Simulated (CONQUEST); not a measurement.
# RbVF3 (Pm-3m) in CONQUEST: single point with revPBE

Aim: the single point of RbVF3 with revPBE.

Everything below comes from runs of CONQUEST 1.3. Logs are shortened: lines on timing, memory, paths and dates and some standing lists are left out, and cuts for length are marked.

## 1. The structure

The structure is cubic, space group Pm-3m (No. 221). The conventional cell has a = 4.182 Å, b = 4.182 Å, c = 4.182 Å, α = 90.00°, β = 90.00°, γ = 90.00°. Rb (site symmetry m-3m) has 12 F at 2.96 Å as nearest neighbours. Around V (site symmetry m-3m) lie 6 F at 2.09 Å. Around F (site symmetry 4/mmm) lie 2 V at 2.09 Å.

## 2. Single point, revPBE, collinear spin, ferromagnetic start

The input, Conquest_input:

```
IO.Title RbVF3
IO.Coordinates coords.dat
IO.FractionalAtomicCoords F
IO.Iprint 2
IO.Iprint_init 1
General.NumberOfSpecies 3
General.PseudopotentialType hamann
General.DistanceUnits A
General.FunctionalType 102
General.DifferentFunctional T
AtomMove.TypeOfRun static
AtomMove.FullStress T
Grid.GridCutoff 100
DM.SolutionMethod diagon
Diag.MPMesh T
Diag.GammaCentred T
Diag.MPMeshX 5
Diag.MPMeshY 5
Diag.MPMeshZ 5
Diag.kT 0.00183747
minE.SCTolerance 1e-6
SC.MaxIters 100
IO.AtomChargeOutput T
Spin.SpinPolarised T
Spin.FixSpin F
SC.LinearMixingFactor 0.3
SC.MaxPulay 8
%block ChemicalSpeciesLabel
1 85.470 Rb
2 50.940 V
3 19.000 F
%endblock
%block Rb
Atom.SpinNeUp 4.5000
Atom.SpinNeDn 4.5000
%endblock
%block V
Atom.SpinNeUp 7.5000
Atom.SpinNeDn 5.5000
%endblock
%block F
Atom.SpinNeUp 3.5000
Atom.SpinNeDn 3.5000
%endblock
```

The input, coords.dat:

```
    4.1820000000     0.0000000000     0.0000000000
    0.0000000000     4.1820000000     0.0000000000
    0.0000000000     0.0000000000     4.1820000000
5
  0.0000000000   0.0000000000   0.0000000000 1 T T T
  2.0910000000   2.0910000000   2.0910000000 2 T T T
  2.0910000000   0.0000000000   2.0910000000 3 T T T
  2.0910000000   2.0910000000   0.0000000000 3 T T T
  0.0000000000   2.0910000000   2.0910000000 3 T T T
```

Potentials or basis: PseudoDojo NC PBE, DZP, grid cutoff 100 Ha.

The run is started by

```bash
Conquest
```

Log:

```text
Simulation cell dimensions:     4.1820 A  x     4.1820 A  x     4.1820 A

      Atomic coordinates (A )
         Atom         X         Y         Z  Species
            1    0.0000    0.0000    0.0000        1
            2    3.9514    3.9514    3.9514        2
            3    3.9514    0.0000    3.9514        3
            4    3.9514    3.9514    0.0000        3
            5    0.0000    3.9514    3.9514        3

         Monkhorst-Pack mesh:   5 x   5 x   5 gamma-centred
        This calculation includes non-local pseudopotentials,
         with a maximum core radius of     11.82540768

    Job title: RbVF3
    Job to be run: static calculation

    Ground state search:
      Support functions represented with PAO basis
      1:1 PAO to SF mapping
      Spin-polarised electrons; population difference free
      Solving for the K matrix using diagonalisation
      Using Fermi-Dirac smearing

    Integration grid size:     36 x   36 x   36

    Integration grid spacing:  0.116 A  x 0.116 A  x 0.116 A

    Number of species:  3
    --------------------------------------------------------
    |   #  mass (au)  Charge (e)  SF Rad (A )  NSF  Label  |
    --------------------------------------------------------
    |   1     85.470       9.000        6.389   14  Rb     |
    |   2     50.940      13.000        4.298   19  V      |
    |   3     19.000       7.000        2.556   13  F      |
    --------------------------------------------------------
          SCF tolerance:                 0.00000100
          SCF iterations:               100

    The functional used will be GGA revPBE98

           radial cut-off to be used is taken to be max PAO cut-off radius for this species:   11.825408

           greatest ang. mom. for making density from PAOs:  2

           radial cut-off to be used is taken to be max PAO cut-off radius for this species:    7.775916

           greatest ang. mom. for making density from PAOs:  2

           radial cut-off to be used is taken to be max PAO cut-off radius for this species:    4.420713

           greatest ang. mom. for making density from PAOs:  2
    Minimum blocs/proc is      729. Maximum blocs/proc is      729
    set_atom_dens: In set_atomic_density, electrons (spin=1):      22.500000000000
    set_atom_dens: In set_atomic_density, electrons (spin=2):      20.500000000000
 matrix_size & matrix_size_padH =           72          72

    Screened ion int: energy:    -137.759127439810 Ha

    new_SC_potl: Starting.  Tolerance:  0.10000E-05

    PulayMixSC: Starting Pulay mixing, A_up =  0.300 A_dn =  0.300
    PulayMixSC: Spin populations are to be relaxed.
          Harris-Foulkes Energy            :      -175.146966128129804 Ha
          GroundState Energy (E-(1/2)TS)   :      -175.147213629439477 Ha
          Free Energy (E-TS)               :      -175.147461130749178 Ha
          DFT Total Energy                 :      -175.079118969281950 Ha
          Total number of electrons        :        42.999999999998806
          Number of electrons spin up      :        22.499999999999698
          Number of electrons spin down    :        20.499999999999112
          Spin polarisation (NeUP - NeDN)  :         2.000000000000586
    PulayMixSC: Pulay iteration     1 residual:              0.75576E-02
          Harris-Foulkes Energy            :      -175.126035865909245 Ha
          GroundState Energy (E-(1/2)TS)   :      -175.126110317751738 Ha
          Free Energy (E-TS)               :      -175.126184769594204 Ha
          DFT Total Energy                 :      -175.135691342266512 Ha
          Total number of electrons        :        42.999998284483993
          Number of electrons spin up      :        22.649999092330170
          Number of electrons spin down    :        20.349999192153827
          Spin polarisation (NeUP - NeDN)  :         2.299999900176342
    PulayMixSC: Pulay iteration     2 residual:              0.48977E-02
          Harris-Foulkes Energy            :      -175.135663748743497 Ha
          GroundState Energy (E-(1/2)TS)   :      -175.135669089074156 Ha
          Free Energy (E-TS)               :      -175.135674429404816 Ha
          DFT Total Energy                 :      -175.139934611891533 Ha
          Total number of electrons        :        42.999990535061656
          Number of electrons spin up      :        22.830217959495400
          Number of electrons spin down    :        20.169772575566256
          Spin polarisation (NeUP - NeDN)  :         2.660445383929144
    PulayMixSC: Pulay iteration     3 residual:              0.24234E-02
          Harris-Foulkes Energy            :      -175.140514380581322 Ha
          GroundState Energy (E-(1/2)TS)   :      -175.140514689856730 Ha
          Free Energy (E-TS)               :      -175.140514999132108 Ha
[... 27 lines left out ...]
          DFT Total Energy                 :      -175.140400133382485 Ha
          Total number of electrons        :        42.999982507815382
          Number of electrons spin up      :        23.000591742642690
          Number of electrons spin down    :        19.999390765172691
          Spin polarisation (NeUP - NeDN)  :         3.001200977469999
    PulayMixSC: Pulay iteration     7 residual:              0.72504E-05
          Harris-Foulkes Energy            :      -175.140400208244046 Ha
          GroundState Energy (E-(1/2)TS)   :      -175.140400422665351 Ha
          Free Energy (E-TS)               :      -175.140400637086657 Ha
          DFT Total Energy                 :      -175.140400159466253 Ha
          Total number of electrons        :        42.999982378689204
          Number of electrons spin up      :        22.999878014729507
          Number of electrons spin down    :        20.000104363959696
          Spin polarisation (NeUP - NeDN)  :         2.999773650769811
    PulayMixSC: Pulay iteration     8 residual:              0.38956E-05
          Harris-Foulkes Energy            :      -175.140400184569216 Ha
          GroundState Energy (E-(1/2)TS)   :      -175.140400398554647 Ha
          Free Energy (E-TS)               :      -175.140400612540077 Ha
          DFT Total Energy                 :      -175.140400184032245 Ha
          Total number of electrons        :        42.999982403137480
          Number of electrons spin up      :        22.999990945582564
          Number of electrons spin down    :        19.999991457554920
          Spin polarisation (NeUP - NeDN)  :         2.999999488027644
    PulayMixSC: Pulay iteration     9 residual:              0.71183E-06
    PulayMixSC: Reached SCF tolerance of  0.71183E-06 after      9 iterations
      | Number of electrons (u/d)=        22.999991       19.999991
      |* band energy as 2Tr[K.H] =       -35.713121498637051 Ha
      |  screened ion-ion energy =      -137.759127439809532 Ha
      |  Ha correction           =        -1.943424724609968 Ha
      |  XC correction           =         0.275275217768601 Ha
      | GS Energy as E-(1/2)TS   =      -175.140400398554647 Ha
      | Free Energy as E-TS      =      -175.140400612540077 Ha
      |* Harris-Foulkes energy   =      -175.140400184569216 Ha
      |* DFT total energy        =      -175.140400184032245 Ha
      |  estimated accuracy      =        -0.000000000536971 Ha

    force: Forces on atoms (Ha/A )
    force:  Atom   X              Y              Z
    force:     1  -0.0000000000  -0.0000000000   0.0000000000
    force:     2  -0.0000000000  -0.0000000000   0.0000000000
    force:     3  -0.0000000000   0.0000000000  -0.0000000000
    force:     4  -0.0000000000  -0.0000000000   0.0000000000
    force:     5  -0.0000000000  -0.0000000000  -0.0000000000

    force: Maximum force :        0.00000000(Ha/A ) on atom         2 in z direction
    force: Force Residual:        0.00000000 Ha/A
    force: Total stress:         -5.71024623     0.00000000    -0.00000344 GPa
                             0.00000000    -5.71012025     0.00000000
                            -0.00000344     0.00000000    -5.71037220
    force: Average pressure:      5.71024623 GPa

    force: Finished force
    get_E_and_F: Change in energy during last step of electronic optimisation:  0.23675E-07

    BIBLIOGRAPHY: Please consider citing the following references in the conquest.bib file

    CONQUEST:         Bowler2002pt, Miyazaki2004, Nakata2020
    Basis:            Bowler2019
    DM:               Bowler:2006xr
    Pseudopotentials: Hamann2013, Bowler2019
    XC functional:    Zhang1998

    Warnings written to file Conquest_warnings; please check
```

Wall time 2 min (1 thread of AMD EPYC 9R45 (Zen 5), shared host); peak memory 0.95 GiB.

What came out:

- Free energy: -4765.8131 eV
- Pressure: 5.7 GPa
- Band gap on the k mesh: 0.94 eV, indirect (least direct gap 1.28 eV)
- Net moment: 3.00 μB per cell
- Site moments: Rb -0.04; V +3.07; F -0.01 μB
- Mulliken charges: Rb +0.64; V +1.12; F -0.59 e

Caveat: the log labels positions in bohr as Å; the potentials were made for another functional, which shifts forces and pressure; Mulliken charges move with the basis; an odd mesh through Γ misses points on the zone boundary, where band edges often lie; the basis of atomic orbitals isn't converged, which shifts pressures, moduli and gaps. A hybrid or GW would open this gap; revPBE tends to underestimate it.

## 3. The reference run

An earlier run on the cell as given: functional PBE; potentials or basis PseudoDojo NC PBE, DZP, grid cutoff 150 Ha; k mesh 7 × 7 × 7; occupations fermi-dirac, width 0.05 eV; collinear spin, ferromagnetic start; starting moments [0.0, 2.0, 0.0, 0.0, 0.0] μB.

- Pressure: 3.2 GPa
- Band gap on the k mesh: 0.83 eV, indirect (least direct gap 1.18 eV)
- Net moment: 3.00 μB per cell
- Site moments: Rb -0.03; V +3.04; F -0.00 μB
- Mulliken charges: Rb +0.61; V +1.09; F -0.57 e
